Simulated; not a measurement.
# CuPd (Skaergaardite) (Pm-3m): notebook

Aim: see how the results for CuPd (Skaergaardite) move with the level of theory and the settings. Levels: RPBE, revPBE. Tasks: relaxation of cell and atoms.

Program: an electronic-structure code. These are calculated values, not measurements. Logs are shortened: lines on timing, memory, paths and dates and some standing lists are left out, and cuts for length are marked.

## 1. Starting point

Symmetry: Pm-3m, No. 221, cubic system. Conventional cell: a = 2.988 Å, b = 2.988 Å, c = 2.988 Å, α = 90.00°, β = 90.00°, γ = 90.00°. Pd (site symmetry m-3m) is surrounded by 8 Cu at 2.59 Å. Cu (site symmetry m-3m) is surrounded by 8 Pd at 2.59 Å.

## 2. Relaxation of cell and atoms, RPBE

Input file input.yaml:

```yaml
crystal:
  lattice:
    - [2.988, 0.0, 0.0]
    - [0.0, 2.988, 0.0]
    - [0.0, 0.0, 2.988]
  atoms:
    - { symbol: Pd, position: [0.5, 0.5, 0.5] }
    - { symbol: Cu, position: [0.0, 0.0, 0.0] }
hamiltonian:
  xc: rpbe
  pseudopotentials: { kind: paw }
kpoints:
  mp_grid: { grid: [9, 9, 9] }
scf:
  occupations: { method: fermi_dirac, width: 0.05 }
output:
  forces: true
  stress: true
  eigenvalues: true
  write_density: true
  write_potential: true
  elf: true
  volumetric_format: npy
relax:
  f_tol: 0.01
  max_steps: 40
  cell: { stress_tol: 0.05 }
```

Potentials or basis: built-in PAW.

On the command line:

```sh
$ dft run input.yaml --threads 2 --pin off --max-ram 5632MiB --backend cpu --events-out ev --progress --plain --runs-dir out
```

What it wrote:

```text
Warning: RAYON_NUM_THREADS=2 ignored (pool sized by the plan → 2); use --threads N
Engine: dft, x86_64-unknown-linux-gnu
Pseudopotentials: kind: paw
Pseudopotential: Pd, paw, valence charge 18, recommended cutoff 420 eV (normal), Pd.paw
Pseudopotential: Cu, paw, valence charge 19, recommended cutoff 420 eV (normal), Cu.paw
Functional definition: RPBE
  parameter kappa = 0.804
  parameter beta = 0.06672455060314922
  exchange = rpbe_x(kappa = kappa, mu = beta*pi^2/3)
  correlation = pbe_c(beta = beta)
Crystal: 2 atoms, lattice volume = 26.677 Å³
Basis set: ecut = 420 eV, 485 PW (Γ), exchange–correlation on 40×40×40 points (8 copies of the dense FFT grid, shifted against one another)
Bands: 23, of which v1, the nominal top of the filled ones, is band 19 counted from 1 (18 counted from 0)
Symmetry: 48 space group operations
Space group: Pm-3m (ITA 221), of the structure as read, at distance tolerance 3.0e-5 Å
k-points: 35 of 729
Non-local potential: Pd, projectors of the file, l = 0: 2, l = 1: 2, l = 2: 2, l = 3: 1
Non-local potential: Cu, projectors of the file, l = 0: 3, l = 1: 2, l = 2: 3, l = 3: 1
PAW form: soft (Blöchl's): semilocal exchange-correlation on the pseudo side does not see the compensation charge
PAW frozen core: Pd, regenerated for the run's functional, and the local potential with it (the file was generated under x = pbe(κ = 0.804, μ = 0.2195149727645171), c = pbe(β = 0.06672455060314922))
PAW frozen core: Cu, regenerated for the run's functional, and the local potential with it (the file was generated under x = pbe(κ = 0.804, μ = 0.2195149727645171), c = pbe(β = 0.06672455060314922))
PAW one-centre angular grid: Pd, 590 points (default); XC on 64 Gauss nodes
PAW one-centre angular grid: Cu, 590 points (default); XC on 64 Gauss nodes
Initial density: superposition of atomic densities (neutral atoms: chi_scale 0, normalization atom), corrected by the library's trained network
Initial wavefunctions: pseudopotential atomic-orbital guess
Functional: x = rpbe, c = pbe(β = 0.06672455060314922)
SCF iter   1: F=—  HF=-13611.141417 eV  |F-HF|=—  |Δ(HF+E_count)|=         —  Δρ=1.09e-2  dr2=2.51e-2  ethr=1.77e-3  ⟨swp⟩=5.9  Hψ=3292  notcnv=0
preconditioner: auto → none  [metal: Δε(μ)=0.040 eV  Ē_g=10.693 eV  σ=0.050 eV  W_gap=0.20  n_scr=6 (ndim 8)  ℏωp=32.9 eV  f_vac=0.000  D(μ)=1.67/eV (n_scr^D=18)  sad-step TF]
SCF iter   2: F=—  HF=-13611.137933 eV  |F-HF|=—  |Δ(HF+E_count)|=   3.48e-3  Δρ=4.96e-3  dr2=8.48e-3  ethr=6.77e-5  ⟨swp⟩=2.3  Hψ=1433  notcnv=0  defer=3
SCF iter   3: F=—  HF=-13611.136316 eV  |F-HF|=—  |Δ(HF+E_count)|=   1.62e-3  Δρ=1.21e-3  dr2=1.81e-4  ethr=2.29e-5  ⟨swp⟩=2.5  Hψ=1169  notcnv=0  defer=3
SCF iter   4: F=—  HF=-13611.136259 eV  |F-HF|=—  |Δ(HF+E_count)|=   5.72e-5  Δρ=2.59e-4  dr2=2.58e-5  ethr=4.90e-7  ⟨swp⟩=2.1  Hψ=1295  notcnv=0  defer=3
SCF iter   5: F=—  HF=-13611.136150 eV  |F-HF|=—  |Δ(HF+E_count)|=   1.09e-4  Δρ=2.54e-5  dr2=3.88e-8  ethr=2.70e-10  ⟨swp⟩=8.0  Hψ=5899  notcnv=0
SCF iter   6: F=-13611.136150 eV  HF=-13611.136150 eV  |F-HF|=4.82e-10  |Δ(HF+E_count)|=   8.02e-8  Δρ=1.98e-6  dr2=3.17e-10  ethr=1.05e-10  ⟨swp⟩=5.0  Hψ=4354  notcnv=0
SCF 1 converged in 6 iterations: F = -13611.136150 eV  dr2 = 3.17e-10
relax step   1: F+E_penalty+E_count = -13611.13614989 eV  Δ(F+E_penalty+E_count) = +0.000e0 eV  max|allowed force component| = 3.708e-29 eV/Å  Δτ_max = 0.0000 Å  P = +9.239 GPa  Ω = 26.677 Å³  (6 SCF iters, dr2 threshold 1.00e-7 eV, accepted)
Crystal: 2 atoms, lattice volume = 28.139 Å³
Basis set: ecut = 420 eV, 515 PW (Γ), exchange–correlation on 40×40×40 points (8 copies of the dense FFT grid, shifted against one another)
Initial density: handed on by an earlier stage of this run
Initial wavefunctions: those handed on with the density
iter 1 solved again at ethr=7.47e-5 eV; its pass at ethr=3.10e-3 eV (dr2=2.76e-2 eV) is discarded
SCF iter   1: F=—  HF=-13611.185048 eV  |F-HF|=—  |Δ(HF+E_count)|=         —  Δρ=1.02e-2  dr2=2.82e-2  ethr=7.47e-5  ⟨swp⟩=1.9  Hψ=4167  notcnv=0
preconditioner: auto → none  [metal: Δε(μ)=0.018 eV  Ē_g=10.262 eV  σ=0.050 eV  W_gap=0.09  n_scr=6 (ndim 8)  ℏωp=32.1 eV  f_vac=0.000  D(μ)=1.64/eV (n_scr^D=18)]
SCF iter   2: F=—  HF=-13611.179190 eV  |F-HF|=—  |Δ(HF+E_count)|=   5.86e-3  Δρ=2.39e-3  dr2=1.77e-3  ethr=7.47e-5  ⟨swp⟩=2.0  Hψ=1247  notcnv=0
SCF iter   3: F=—  HF=-13611.178842 eV  |F-HF|=—  |Δ(HF+E_count)|=   3.48e-4  Δρ=9.15e-4  dr2=2.00e-4  ethr=4.79e-6  ⟨swp⟩=1.2  Hψ=814  notcnv=0
[... 54 lines left out ...]
SCF iter   5: F=-13611.179845 eV  HF=-13611.179845 eV  |F-HF|=1.27e-11  |Δ(HF+E_count)|=  3.64e-11  Δρ=2.83e-7  dr2=6.27e-12  ethr=1.09e-12  ⟨swp⟩=2.6  Hψ=1280  notcnv=0
SCF iter   6: F=-13611.179845 eV  HF=-13611.179845 eV  |F-HF|=3.64e-12  |Δ(HF+E_count)|=  1.46e-11  Δρ=3.10e-8  dr2=1.23e-13  ethr=1.00e-12  ⟨swp⟩=4.0  Hψ=3106  notcnv=0
SCF 6 converged in 6 iterations: F = -13611.179845 eV  dr2 = 1.23e-13
relax step   6: F+E_penalty+E_count = -13611.17984472 eV  Δ(F+E_penalty+E_count) = -1.143e-5 eV  max|allowed force component| = 1.118e-30 eV/Å  Δτ_max = 0.0000 Å  P = -0.000 GPa  Ω = 28.289 Å³  energy of the carried Pulay correction = +8.801e-6 eV  (6 SCF iters, accepted)
iter 1 solved again at ethr=1.86e-8 eV; its pass at ethr=3.10e-3 eV (dr2=6.87e-6 eV) is discarded
SCF iter   1: F=—  HF=-13611.179834 eV  |F-HF|=—  |Δ(HF+E_count)|=         —  Δρ=2.80e-6  dr2=9.40e-10  ethr=1.86e-8  ⟨swp⟩=3.1  Hψ=5506  notcnv=0
SCF iter   2: F=—  HF=-13611.179834 eV  |F-HF|=—  |Δ(HF+E_count)|=   4.94e-7  Δρ=2.94e-6  dr2=1.42e-9  ethr=2.54e-12  ⟨swp⟩=3.0  Hψ=1678  notcnv=0
SCF iter   3: F=—  HF=-13611.179834 eV  |F-HF|=—  |Δ(HF+E_count)|=  1.55e-10  Δρ=7.92e-7  dr2=8.97e-11  ethr=2.54e-12  ⟨swp⟩=2.2  Hψ=1031  notcnv=0
SCF iter   4: F=—  HF=-13611.179834 eV  |F-HF|=—  |Δ(HF+E_count)|=  3.09e-11  Δρ=7.71e-7  dr2=1.07e-10  ethr=1.00e-12  ⟨swp⟩=1.3  Hψ=854  notcnv=0
SCF iter   5: F=—  HF=-13611.179834 eV  |F-HF|=—  |Δ(HF+E_count)|=  1.46e-11  Δρ=3.97e-7  dr2=2.79e-11  ethr=1.00e-12  ⟨swp⟩=1.0  Hψ=805  notcnv=0
iter 6 did not close the SCF: its close was put off for the readings that it lacked (scf_convergence_deferred on its scf_iter line)
SCF iter   6: F=-13611.179834 eV  HF=-13611.179834 eV  |F-HF|=5.46e-12  |Δ(HF+E_count)|=  7.28e-12  Δρ=1.61e-7  dr2=4.65e-12  ethr=1.00e-12  ⟨swp⟩=1.0  Hψ=805  notcnv=0
iter 7 did not close the SCF: its close was put off for the readings that it lacked (scf_convergence_deferred on its scf_iter line)
SCF iter   7: F=-13611.179834 eV  HF=-13611.179834 eV  |F-HF|=1.82e-12  |Δ(HF+E_count)|=  1.82e-12  Δρ=8.28e-9  dr2=1.10e-14  ethr=1.00e-12  ⟨swp⟩=1.0  Hψ=805  notcnv=0
iter 8 did not close the SCF: its close was put off for the readings that it lacked (scf_convergence_deferred on its scf_iter line)
SCF iter   8: F=-13611.179834 eV  HF=-13611.179834 eV  |F-HF|=0.00e0  |Δ(HF+E_count)|=  1.82e-12  Δρ=4.54e-9  dr2=3.57e-15  ethr=1.00e-12  ⟨swp⟩=1.0  Hψ=805  notcnv=0
iter 9 did not close the SCF: its close was put off for the readings that it lacked (scf_convergence_deferred on its scf_iter line)
SCF iter   9: F=-13611.179834 eV  HF=-13611.179834 eV  |F-HF|=3.64e-12  |Δ(HF+E_count)|=    0.00e0  Δρ=2.32e-9  dr2=9.30e-16  ethr=1.00e-12  ⟨swp⟩=1.0  Hψ=805  notcnv=0
SCF iter  10: F=-13611.179834 eV  HF=-13611.179834 eV  |F-HF|=1.82e-12  |Δ(HF+E_count)|=  3.64e-12  Δρ=4.80e-10  dr2=4.04e-17  ethr=1.00e-12  ⟨swp⟩=2.0  Hψ=1880  notcnv=0
SCF 7 converged in 10 iterations: F = -13611.179834 eV  dr2 = 4.04e-17
relax step   7: F+E_penalty+E_count = -13611.17983404 eV  Δ(F+E_penalty+E_count) = +1.068e-5 eV  max|allowed force component| = 5.160e-30 eV/Å  Δτ_max = 0.0000 Å  P = +0.001 GPa  Ω = 28.289 Å³  stress off target by 5.59e-4 GPa  SCF on the basis re-selected at this cell (its energy is not comparable with the rows above)  (10 SCF iters)
basis re-selected at this cell: Δ(F+E_penalty+E_count) = +1.068e-5 eV, ΔP = +0.001 GPa vs the last step (what re-selecting the basis moved, of the pressure what is left beyond the Pulay correction that the steps carried, after the strain that the cell walked since its last selection, with what the two solves' SCF thresholds leave and, on support functions, any second-order correction that the steps lacked; it is no measure of the basis error at this ecutwfc). This SCF's stress stands 5.59e-4 GPa from its target on what of the cell is left free (relax.cell.stress_tol is 5.00e-2 GPa) and its largest allowed force component is 5.16e-30 eV/Å (relax.f_tol is 1.00e-2 eV/Å): within both
SCF converged after 10 iterations
Free energy (F): -13611.179834 eV
Harris-Foulkes:  -13611.179834 eV  (|F-HF|=1.82e-12)
Internal energy: -13611.165288 eV  (E = F + TS)
E sigma→0 (E₀):  -13611.172561 eV
Entropy (-TS):   -0.014546 eV (-7.273 meV/atom)
Fermi energy:    16.736355 eV
--- Per-component energies (eV) ---
  E_band       = -526.037843
  E_kinetic    = 812.860237
  E_local      = -6078.812484  (includes V_loc(G=0)·N_el)
  E_nonlocal   = 608.974799
  E_hartree    = 2621.003523
  E_xc         = -257.518535
  E_vxc        = -325.678213  (∫ρ·V_xc dr)
  E_paw        = -5428.926950  (= ΣΔE_a)
  E_vpaw       = -785.389803  (= ΣTr[D̂ρ^β])
  E_aug_tail   = 0.000574  (compensation charges beyond the density's cutoff)
  E_ewald      = -5888.595350
  E_core_change = -0.151103  (= ΣΔE_core)
  E_smearing   = -0.014546  (= −TS)
  E_closure    = -0.000000  (closes the sum)
  Σ components = -13611.179834   (vs F -13611.179834, Δ=0.00e0)
--- Forces (eV/Å), atoms counted from 1 ---
  atom   1  Pd    -0.00000000    -0.00000000     0.00000000
  atom   2  Cu     0.00000000    -0.00000000     0.00000000
  max |Σ_I F_I| component: 1.07e-29 eV/Å
--- Stress (GPa, compression-positive) ---
        0.000559      -0.000000       0.000000
       -0.000000       0.000559      -0.000000
        0.000000      -0.000000       0.000559
  P = ⅓ Tr σ = 0.0006 GPa (0.006 kbar)
--- Band table (eV; the first three rows and the last of 35) ---
  k-point 0: bands = ["-94.9708", "-66.9014", "-52.2709", "-52.2709", "-52.2709", "-32.6077", "-32.6077", "-32.6077", "9.4174", "12.6254", "12.6254", "14.5258", "14.5258", "14.5258", "15.7283", "15.7283", "16.6050", "16.6050", "16.6050", "25.4948", "25.4948", "25.4948", "32.1440"]
  k-point 1: bands = ["-94.9709", "-66.9009", "-52.2717", "-52.2709", "-52.2709", "-32.6163", "-32.6071", "-32.6071", "9.6434", "12.7120", "12.7328", "14.5246", "14.5246", "14.5824", "15.6418", "15.7628", "16.4152", "16.4152", "16.5437", "24.1526", "25.9403", "25.9403", "32.0191"]
  k-point 2: bands = ["-94.9708", "-66.8996", "-52.2734", "-52.2707", "-52.2707", "-32.6378", "-32.6056", "-32.6056", "10.2940", "12.9607", "13.0007", "14.5349", "14.5349", "14.7450", "15.3925", "15.8581", "15.9652", "15.9652", "16.3694", "21.7534", "27.1497", "27.1497", "31.6936"]
  k-point 34: bands = ["-94.9701", "-66.8888", "-52.2760", "-52.2760", "-52.2760", "-32.6646", "-32.6646", "-32.6646", "13.1122", "13.2346", "13.2346", "14.3612", "14.3612", "14.3729", "15.6197", "15.6197", "16.4634", "16.4634", "22.3568", "23.3057", "24.0412", "24.0412", "26.3484"]
--- Relaxed structure (5 steps of the walk, 5 accepted, 2 SCFs on fresh bases) ---
  F+E_penalty+E_count = -13611.17983404 eV   max|allowed force component| = 5.160e-30 eV/Å   (the final SCF, on the basis selected at the relaxed cell)
  cell:  # Å, volume = 28.2887 Å³
    - [3.046988733266038, -7.222237291452133e-35, 4.5239291922846e-34]
    - [-7.222237291452133e-35, 3.046988733266038, 4.81482486096809e-35]
    - [4.5239291922846e-34, 6.419766481290786e-35, 3.046988733266038]
  atoms:
    - { symbol: Pd, position: [0.5, 0.5, 0.5] }
    - { symbol: Cu, position: [5.371290563343626e-36, 4.885160309030626e-48, -6.714113204161213e-37] }
```

Run time: 6.5 s. Hardware: 2 threads of Intel Xeon Platinum 8259CL at 2.50GHz (Skylake/Cascade Lake), shared host; peak memory 0.38 GiB.

Results:

```yaml
Free_energy: -13611.1798 eV
Relaxed_volume: 14.14 Å³/atom
Relaxed_cell: a = 3.047 Å, b = 3.047 Å, c = 3.047 Å, α = 90.00°, β = 90.00°, γ = 90.00°
Space_group_after_relaxing_to_0.05_Å: Pm-3m (No. 221)
Energy_gained_by_relaxing: 21.8 meV/atom
Ionic_steps: 7
Pressure_after_relaxing: 0.0 GPa
Band_gap_on_the_k_mesh: none (metal or under the smearing width)
```

The path:
```tsv
step	energy change (eV)	largest force (eV/Å)	volume (Å³)
1	0.0000	0.0000	26.68
2	-0.0425	0.0000	28.14
3	-0.0428	0.0000	28.28
4	-0.0428	0.0000	28.30
5	-0.0437	0.0000	28.30
6	-0.0437	0.0000	28.29
7	-0.0437	0.0000	28.29
```

Final structure:
```xyz
2
Lattice="3.0470 0.0000 0.0000 0.0000 3.0470 0.0000 0.0000 0.0000 3.0470" Properties=species:S:1:pos:R:3 pbc="T T T"
Pd    1.5235    1.5235    1.5235
Cu    0.0000    0.0000    0.0000
```

Caveat: the plane-wave basis is chosen anew once the cell has moved, so the energies of steps on either side of that aren't comparable; the PAW data sets come from PBE, with cores solved anew for the run's functional, which leaves a small shift of forces and pressure.

## 3. Relaxation of cell and atoms, revPBE

Changes to input.yaml since step 2:

```diff
@@ -9,3 +9,3 @@
 hamiltonian:
-  xc: rpbe
+  xc: revpbe
   pseudopotentials: { kind: paw }
@@ -19,6 +19,2 @@
   eigenvalues: true
-  write_density: true
-  write_potential: true
-  elf: true
-  volumetric_format: npy
 relax:
```

Potentials or basis: built-in PAW.

On the command line:

```sh
$ dft run input.yaml --threads 2 --pin off --max-ram 5632MiB --backend cpu --events-out ev --progress --plain --runs-dir out
```

It took 6 s on 2 threads of Intel Xeon Platinum 8259CL at 2.50GHz (Skylake/Cascade Lake), shared host; peak memory 0.39 GiB.

Results (log left out):

* Free energy: -13607.4569 eV
* Relaxed volume: 14.02 Å³/atom
* Relaxed cell: a = 3.038 Å, b = 3.038 Å, c = 3.038 Å, α = 90.00°, β = 90.00°, γ = 90.00°
* Space group after relaxing (to 0.05 Å): Pm-3m (No. 221)
* Energy gained by relaxing: 15.8 meV/atom
* Ionic steps: 7
* Pressure after relaxing: 0.0 GPa
* Band gap on the k mesh: none (metal or under the smearing width)

The path:
```tsv
step	energy change (eV)	largest force (eV/Å)	volume (Å³)
1	0.0000	0.0000	26.68
2	-0.0308	0.0000	27.92
3	-0.0310	0.0000	28.03
4	-0.0309	0.0000	28.04
5	-0.0317	0.0000	28.04
6	-0.0317	0.0000	28.03
7	-0.0317	0.0000	28.03
```

Final structure:
```yaml
crystal:
  lattice:
    - [3.03775, 0.00000, 0.00000]
    - [0.00000, 3.03775, 0.00000]
    - [0.00000, 0.00000, 3.03775]
  atoms:
    - { symbol: Pd, position: [0.50000, 0.50000, 0.50000] }
    - { symbol: Cu, position: [0.00000, 0.00000, 0.00000] }
```

Levels at points of the mesh, in eV from the Fermi level:
```
           k point  band 17  band 18  band 19  band 20  band 21  band 22
(0.00, 0.00, 0.00)    -0.13    -0.13    -0.13     8.78     8.78     8.78
```

Caveat: the plane-wave basis is chosen anew once the cell has moved, so the energies of steps on either side of that aren't comparable; the PAW data sets come from PBE, with cores solved anew for the run's functional, which leaves a small shift of forces and pressure.
